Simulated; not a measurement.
## Epitaxial strain in Cu: moduli and critical thickness

Computed with DFT PBEsol, scalar-relativistic, plane waves, PAW. Run with 420 eV cutoff, 24×24×6 k-mesh, Gaussian smearing of 0.10 eV, no spin polarisation.

Reference structure (relaxed):

```
CELL_PARAMETERS angstrom
2.51980 0.00000 0.00000
-1.25990 2.18221 0.00000
0.00000 0.00000 8.23525
ATOMIC_POSITIONS crystal
Cu 0.00000 0.00000 0.00000
Cu 0.33333 0.66667 0.25000
Cu 0.00000 0.00000 0.50000
Cu 0.66667 0.33333 0.75000
```

The a-b plane is strained alike in both directions, as on a substrate, while c and the atoms relax within the symmetry that the strain leaves. Stress is positive in compression; energies are free energies at the smearing used, per atom. In a metal the modulus and the response of c depend on the k mesh and the smearing, and in simple metals such as Al they can be off by tens of per cent.

```tsv
strain (%)	c (Å)	σ in plane (GPa)	ΔE (meV/atom)
-4.5	8.5024	19.61	56.28
-3.0	8.4073	11.97	23.38
-1.5	8.3218	5.38	5.34
+0.0	8.2353	-0.13	0.00
+1.5	8.1557	-4.70	5.39
+3.0	8.0689	-8.29	19.38
+4.5	7.9766	-11.00	40.22
```

Task: Get the biaxial modulus twice, from the stresses and from the energies of the innermost pair.

Result: From stress: M = −Δσ/Δε = (5.38 − (-4.70)) / 0.030 = 336 GPa. Two in-plane directions each store σε/2, so the energy density is Mε²: M = (mean ΔE)/(V ε²) = 5.36 meV / (11.321 Å³ × 0.015²) × 0.16022 GPa Å³/meV = 337 GPa. The two agree.

Task: How well does Mε², with M from the stresses, predict the outermost points?

Result: 48.0 meV predicted against 56.3 computed at -4.5 %; 48.0 meV predicted against 40.2 computed at +4.5 %. Compression costs more than stretching, the usual sign of bonds that stiffen as they shorten.

Task: How does c respond, and up to what thickness can a film with 1 % or 2 % misfit stay coherent on a thick substrate?

Result: c answers with ε_c = −0.67 ε. In an isotropic solid that ratio is 2ν/(1 − ν), so ν = r/(2 + r) = 0.25. A film of thickness h stores Mε²h per area, 33.6 mJ/m² per nm at 1 %. The Matthews–Blakeslee balance for pure edge misfit dislocations, h = b/(8πf(1 + ν)) × (ln(h/b) + 1), with b taken as the in-plane vector a = 2.52 Å, solved by iteration, gives 2.7 nm at f = 1 % and 0.9 nm at 2 %. This is an isotropic estimate in which the moduli cancel; the real Burgers vector, glide system, anisotropy and slow kinetics can shift it by a factor of a few, mostly upward.

This form isn't the element's structure at ambient conditions.

Wall-clock times with 4 atoms in the input, where recorded: PBEsol single point, 7.5 s on one thread of AMD EPYC 9R45 (Zen 5); PBEsol cell relaxation (6 runs), 96 s to 2.6 min each on one thread of Intel Xeon at 2.7 GHz. Launch command: `dft run input.yaml --threads 1 --pin off --max-ram 2560MiB --backend cpu --events-out ev --progress --plain --runs-dir out`. This isn't a like-for-like benchmark. The hosts were shared, so the times are rough. The program was a development build.
